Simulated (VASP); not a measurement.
# ScAl (Pm-3m) in VASP: notebook

The runs below take ScAl through single point, with PBEsol.

Everything below comes from runs of VASP 6.6.1. Logs are shortened: lines on timing, memory, paths and dates and some standing lists are left out, and cuts for length are marked.

**1. The crystal as given**

Symmetry: Pm-3m, No. 221, cubic system. The conventional cell has a = 3.370 Å, b = 3.370 Å, c = 3.370 Å, α = 90.00°, β = 90.00°, γ = 90.00°. Sc (site symmetry m-3m) is surrounded by 8 Al at 2.92 Å. Al (site symmetry m-3m) is surrounded by 8 Sc at 2.92 Å.

The cell comes from a database or a generator and needn't be the stable form of this composition.

**2. Single point, PBEsol**

INCAR reads:

```
SYSTEM = ScAl
PREC     = Accurate       ! precision mode
ENCUT    = 450            ! plane-wave cutoff, eV
EDIFF    = 1E-6           ! SCF threshold, eV
ISMEAR   = -5             ! smearing method
SIGMA    = 0.2            ! smearing width, eV
LREAL    = .False.        ! projectors in reciprocal space
LASPH    = .True.         ! aspherical terms in the spheres
NELM     = 100            ! most SCF steps
ALGO     = Normal         ! electronic algorithm
ISIF     = 2              ! what is computed and relaxed
LWAVE    = .False.        ! write WAVECAR
LCHARG   = .False.        ! write CHGCAR
GGA      = PS             ! functional
ADDGRID  = .False.
```

KPOINTS reads:

```
Automatic mesh
0
Gamma
  10 10 10
  0 0 0
```

POSCAR reads:

```
ScAl
1.0
    3.3703489700      0.0000000000      0.0000000000
    0.0000000000      3.3703489700      0.0000000000
    0.0000000000      0.0000000000      3.3703489700
Sc Al
1 1
Direct
    0.5000000000      0.5000000000      0.5000000000
    0.0000000000      0.0000000000      0.0000000000
```

Potentials or basis: VASP PAW PBE potentials, release 64 (Sc_sv, Al).

Started as:

```bash
$ cat potpaw_PBE.64/Sc_sv/POTCAR potpaw_PBE.64/Al/POTCAR > POTCAR
$ mpirun -np 1 vasp_std > vasp.out
```

OUTCAR:

```text
SYSTEM = ScAl
   PREC = Accurate
   ENCUT = 450
   EDIFF = 1E-6
   ISMEAR = -5
   LREAL = .False.
   LASPH = .True.
   NELM = 100
   ISIF = 2
   GGA = PS

 Found     56 irreducible k-points:

 Following reciprocal coordinates:
            Coordinates               Weight
  0.000000  0.000000  0.000000      1.000000
  0.100000  0.000000  0.000000      6.000000
  0.200000  0.000000  0.000000      6.000000
  0.300000  0.000000  0.000000      6.000000
  0.400000  0.000000  0.000000      6.000000
  0.500000  0.000000  0.000000      3.000000
   k-points           NKPTS =     56   k-points in BZ     NKDIM =     56   number of bands    NBANDS=     11
   number of dos      NEDOS =    301   number of ions     NIONS =      2
   total plane-waves  NPLWV =  13824
   dimension x,y,z NGX =    24 NGY =   24 NGZ =   24
   dimension x,y,z NGXF=    48 NGYF=   48 NGZF=   48
   ions per type =               1   1
   NGX,Y,Z   is equivalent  to a cutoff of  11.84, 11.84, 11.84 a.u.
   NGXF,Y,Z  is equivalent  to a cutoff of  23.68, 23.68, 23.68 a.u.
 SYSTEM =  ScAl
   PREC   = accura    normal or accurate (medium, high low for compatibility)
   ISTART =      0    job   : 0-new  1-cont  2-samecut
   ICHARG =      2    charge: 1-file 2-atom 10-const
   ISPIN  =      1    spin polarized calculation?
   LNONCOLLINEAR =      F non collinear calculations
   LSORBIT =      F    spin-orbit coupling
   LASPH  =      T    aspherical Exc in radial PAW
   ENCUT  =  450.0 eV  33.07 Ry    5.75 a.u.   5.83  5.83  5.83*2*pi/ulx,y,z
   NELM   =    100;   NELMIN=  2; NELMDL= -5     # of ELM steps
   EDIFF  = 0.1E-05   stopping-criterion for ELM
   LREAL  =      F    real-space projection
   EDIFFG = 0.1E-04   stopping-criterion for IOM
   NSW    =      0    number of steps for IOM
   IBRION =     -1    ionic relax: 0-MD 1-quasi-New 2-CG
   NFREE  =      0    steps in history (QN), initial steepest desc. (CG)
   ISIF   =      2    stress and relaxation
   ISYM   =      2    0-nonsym 1-usesym 2-fastsym
   POTIM  = 0.5000    time-step for ionic-motion
   TEBEG  =    0.0;   TEEND  =   0.0 temperature during run
   PSTRESS=    0.0 pullay stress
   NELECT =      14.0000    total number of electrons
   NUPDOWN=      -1.0000    fix difference up-down
   EMIN   =  10.00;   EMAX   =-10.00  energy-range for DOS
   EFERMI =   0.00;   METHOD = LEGACY
   ISMEAR =    -5;   SIGMA  =   0.20  broadening in eV -4-tet -1-fermi 0-gaus
   EFERMI_NEDOS =   21; number of points for ismear=-14 and -15
   IALGO  =     38    algorithm
   IMIX   =      4    mixing-type and parameters
     AMIX     =   0.40;   BMIX     =  1.00
     AMIX_MAG =   1.60;   BMIX_MAG =  1.00
  volume/ion in A,a.u.               =      19.14       129.18
  Fermi-wavevector in a.u.,A,eV,Ry     =   1.170692  2.212287 18.647052  1.370520
  Thomas-Fermi vector in A             =   2.307147
   LORBIT       =      0    0 simple, 1 ext, 2 COOP (PROOUT), +10 PAW based schemes
   GGA     = PS    functional components
   LHFCALC =     F    Hartree Fock is set to
   AEXX    =    0.0000 exact exchange contribution
   IVDW    =     0    specifies the selected vdW correction
   LEPSILON=     F    determine dielectric tensor
   LRPA    =     F    only Hartree local field effects (RPA)
 non-spin polarized calculation
 Fermi weights with tetrahedron method with Bloechl corrections
  energy-cutoff  :      450.00
  volume of cell :       38.28
 maximum number of plane-waves:       852
 NGX is ok and might be reduce to    24
   NGX = 11   NGY = 11   NGZ = 11

 number of electron      13.9999999 magnetization

 Free energy of the ion-electron system (eV)
  ---------------------------------------------------
  ext. energy  EPLUGINS =         0.00000000
  ---------------------------------------------------
  free energy    TOTEN  =       -11.61788760 eV

  energy without entropy =      -11.61788760  energy(sigma->0) =      -11.61788760

 E-fermi :   5.9670     XC(G=0): -10.4068

 val. band max:        5.9720652589   @ k =   0.4000   0.1000   0.1000
 cond. band min:       5.9395637878   @ k =   0.5000   0.5000   0.2000
 fundamental gap:     -0.0325014711
 Fermi energy:         5.9669983689

 k-point     1 :       0.0000    0.0000    0.0000
  band No.  band energies     occupation
      1     -43.2486      2.00000
      2     -21.9249      2.00000
      3     -21.9249      2.00000
      4     -21.9249      2.00000
      5      -2.4890      2.00000
      6       5.2990      2.00000
      7       5.2990      2.00000
      8       8.6843      0.00000
      9       8.6843      0.00000
     10       8.6843      0.00000
     11       9.7064      0.00000

 k-point     2 :       0.1000    0.0000    0.0000
  band No.  band energies     occupation
      1     -43.2472      2.00000
      2     -21.9426      2.00000
      3     -21.9233      2.00000
      4     -21.9233      2.00000
      5      -2.3458      2.00000
      6       5.1501      2.00000
      7       5.3713      2.00000
      8       8.2566      0.00000
      9       8.2566      0.00000
     10       8.7054      0.00000
     11       9.3283      0.00000

 k-point     3 :       0.2000    0.0000    0.0000
  band No.  band energies     occupation
      1     -43.2435      2.00000
      2     -21.9886      2.00000
      3     -21.9192      2.00000
      4     -21.9192      2.00000
      5      -1.9249      2.00000
      6       4.5523      2.00000
      7       5.5738      2.00000
      8       7.6524      0.00000
      9       7.6524      0.00000
     10       8.7616      0.00000
     11       8.9451      0.00000

 k-point     4 :       0.3000    0.0000    0.0000
  band No.  band energies     occupation
      1     -43.2389      2.00000
      2     -22.0449      2.00000
      3     -21.9141      2.00000
      4     -21.9141      2.00000
      5      -1.2520      2.00000
      6       3.4756      2.00000
      7       5.8571      1.94372
      8       7.1658      0.00000
      9       7.1658      0.00000
     10       8.8328      0.00000
     11       9.1159      0.00000

 k-point     5 :       0.4000    0.0000    0.0000
  band No.  band energies     occupation
      1     -43.2351      2.00000
      2     -22.0900      2.00000
      3     -21.9100      2.00000
      4     -21.9100      2.00000
      5      -0.3837      2.00000
      6       2.2408      2.00000
      7       6.1231      0.11045
      8       6.8564      0.00000
      9       6.8564      0.00000
     10       8.8919      0.00000
     11       9.5561      0.00000

 k-point     6 :       0.5000    0.0000    0.0000
  band No.  band energies     occupation
      1     -43.2336      2.00000
      2     -22.1071      2.00000
      3     -21.9085      2.00000
      4     -21.9085      2.00000
      5       0.3063      2.00000
      6       1.4115      2.00000
      7       6.2365      0.00000
      8       6.7505      0.00000
      9       6.7505      0.00000
     10       8.9149      0.00000
     11       9.7874      0.00000

 [... further k-points ...]

------------------------ aborting loop because EDIFF is reached ----------------------------------------

  FORCE on cell =-STRESS in cart. coord.  units (eV):
  Direction    XX          YY          ZZ          XY          YZ          ZX
  --------------------------------------------------------------------------------------
  -------------------------------------------------------------------------------------
  Total       -0.4278274     -0.4278274     -0.4278274      0.0000000      0.0000000     -0.0000000
  in kB      -17.9041847    -17.9041847    -17.9041847      0.0000000      0.0000000     -0.0000000
  external PRESSURE =     -17.9041847 kB  Pullay stress =       0.0000000 kB

 VOLUME and BASIS-vectors are now :
 -----------------------------------------------------------------------------
  energy-cutoff  :      450.00
  volume of cell :       38.28
      direct lattice vectors                 reciprocal lattice vectors
     3.370348970  0.000000000  0.000000000     0.296705181  0.000000000  0.000000000
     0.000000000  3.370348970  0.000000000     0.000000000  0.296705181  0.000000000
     0.000000000  0.000000000  3.370348970     0.000000000  0.000000000  0.296705181

 POSITION                                       TOTAL-FORCE (eV/Angst)
 -----------------------------------------------------------------------------------
      1.68517      1.68517      1.68517         0.000000      0.000000      0.000000
      0.00000      0.00000      0.00000         0.000000      0.000000      0.000000
 -----------------------------------------------------------------------------------
    total drift:                                0.000000     -0.000000     -0.000000

  FREE ENERGIE OF THE ION-ELECTRON SYSTEM (eV)
  ---------------------------------------------------
  free  energy   TOTEN  =       -11.6178876044 eV

  energy  without entropy=      -11.6178876044  energy(sigma->0) =      -11.61788760
```

OSZICAR:

```text
N       E                     dE             d eps       ncg     rms          rms(c)
DAV:   1     0.126104347788E+03    0.12610E+03   -0.64490E+03  1296   0.105E+03
DAV:   2    -0.962477394719E+01   -0.13573E+03   -0.13361E+03  1363   0.398E+02
DAV:   3    -0.127516082416E+02   -0.31268E+01   -0.30015E+01  1904   0.724E+01
DAV:   4    -0.128137193198E+02   -0.62111E-01   -0.61361E-01  1995   0.762E+00
DAV:   5    -0.128142330512E+02   -0.51373E-03   -0.49330E-03  1676   0.665E-01    0.757E+00
DAV:   6    -0.116804826706E+02    0.11338E+01   -0.37432E+00  1960   0.254E+01    0.220E+00
DAV:   7    -0.116324933570E+02    0.47989E-01   -0.14514E-01  2068   0.417E+00    0.892E-01
DAV:   8    -0.116186955617E+02    0.13798E-01   -0.16194E-02  1812   0.158E+00    0.239E-01
DAV:   9    -0.116178904441E+02    0.80512E-03   -0.31471E-03  2016   0.777E-01    0.113E-01
DAV:  10    -0.116178935709E+02   -0.31268E-05   -0.29291E-04  1975   0.207E-01    0.333E-02
DAV:  11    -0.116178829099E+02    0.10661E-04   -0.18131E-05  2023   0.617E-02    0.839E-03
DAV:  12    -0.116178874526E+02   -0.45427E-05   -0.43825E-06  1985   0.324E-02    0.143E-03
DAV:  13    -0.116178876044E+02   -0.15180E-06   -0.28336E-08   832   0.203E-03
   1 F= -.11617888E+02 E0= -.11617888E+02  d E =0.000000E+00
```

It took 7.8 s on 1 thread of Intel Xeon Platinum 8488C (Sapphire Rapids), shared host; peak memory 0.15 GiB.

These settings aren't checked as converged: the numbers below hold their error.

Results:

| Property | Result |
| --- | --- |
| Free energy | -11.6179 eV |
| Pressure | -1.8 GPa |
| Band gap on the k mesh | none (metal or under the smearing width) |

Caveat: the PAW data sets were made with another functional, which shifts forces and pressure a little; tetrahedron occupations give inexact forces and stress in metals.

**3. Single point, PBEsol**

INCAR: that of step 2 with these lines changed.

```diff
@@ -4,3 +4,3 @@
 EDIFF    = 1E-6           ! SCF threshold, eV
-ISMEAR   = -5             ! smearing method
+ISMEAR   = 0              ! smearing method
 SIGMA    = 0.2            ! smearing width, eV
```

KPOINTS is that of step 2.

POSCAR is that of step 2.

Potentials or basis: VASP PAW PBE potentials, release 64 (Sc_sv, Al).

Started as:

```bash
$ cat potpaw_PBE.64/Sc_sv/POTCAR potpaw_PBE.64/Al/POTCAR > POTCAR
$ mpirun -np 1 vasp_std > vasp.out
```

OUTCAR:

```text
SYSTEM = ScAl
   PREC = Accurate
   ENCUT = 450
   EDIFF = 1E-6
   ISMEAR = 0
   LREAL = .False.
   LASPH = .True.
   NELM = 100
   ISIF = 2
   GGA = PS

 Found     56 irreducible k-points:

 Following reciprocal coordinates:
            Coordinates               Weight
  0.000000  0.000000  0.000000      1.000000
  0.100000  0.000000  0.000000      6.000000
  0.200000  0.000000  0.000000      6.000000
  0.300000  0.000000  0.000000      6.000000
  0.400000  0.000000  0.000000      6.000000
  0.500000  0.000000  0.000000      3.000000
   k-points           NKPTS =     56   k-points in BZ     NKDIM =     56   number of bands    NBANDS=     11
[... 164 lines left out ...]
  --------------------------------------------------------------------------------------
  -------------------------------------------------------------------------------------
  Total       -0.3935334     -0.3935334     -0.3935334     -0.0000000     -0.0000000      0.0000000
  in kB      -16.4690130    -16.4690130    -16.4690130     -0.0000000     -0.0000000      0.0000000
  external PRESSURE =     -16.4690130 kB  Pullay stress =       0.0000000 kB

 VOLUME and BASIS-vectors are now :
 -----------------------------------------------------------------------------
  energy-cutoff  :      450.00
  volume of cell :       38.28
      direct lattice vectors                 reciprocal lattice vectors
     3.370348970  0.000000000  0.000000000     0.296705181  0.000000000  0.000000000
     0.000000000  3.370348970  0.000000000     0.000000000  0.296705181  0.000000000
     0.000000000  0.000000000  3.370348970     0.000000000  0.000000000  0.296705181

 POSITION                                       TOTAL-FORCE (eV/Angst)
 -----------------------------------------------------------------------------------
      1.68517      1.68517      1.68517         0.000000      0.000000      0.000000
      0.00000      0.00000      0.00000         0.000000      0.000000      0.000000
 -----------------------------------------------------------------------------------
    total drift:                                0.000000     -0.000000     -0.000000

  FREE ENERGIE OF THE ION-ELECTRON SYSTEM (eV)
  ---------------------------------------------------
  free  energy   TOTEN  =       -11.6271884511 eV

  energy  without entropy=      -11.6111170483  energy(sigma->0) =      -11.61915275
```

It took 7.5 s on 1 thread of Intel Xeon Platinum 8488C (Sapphire Rapids), shared host; peak memory 0.15 GiB.

These settings aren't checked as converged: the numbers below hold their error.

Results:

```
Free energy            : -11.6272 eV
Pressure               : -1.6 GPa
Band gap on the k mesh : none (metal or under the smearing width)
```

Caveat: the PAW data sets were made with another functional, which shifts forces and pressure a little.

**4. For comparison**

An earlier run on the cell as given: functional PBE; potentials or basis VASP PAW PBE potentials, release 64 (Sc_sv, Al); cutoff 520 eV; k mesh 8 × 8 × 8; occupations fermi-dirac, width 0.05 eV; no spin polarisation.

- Pressure: 0.7 GPa
- Band gap on the k mesh: none (metal or under the smearing width)
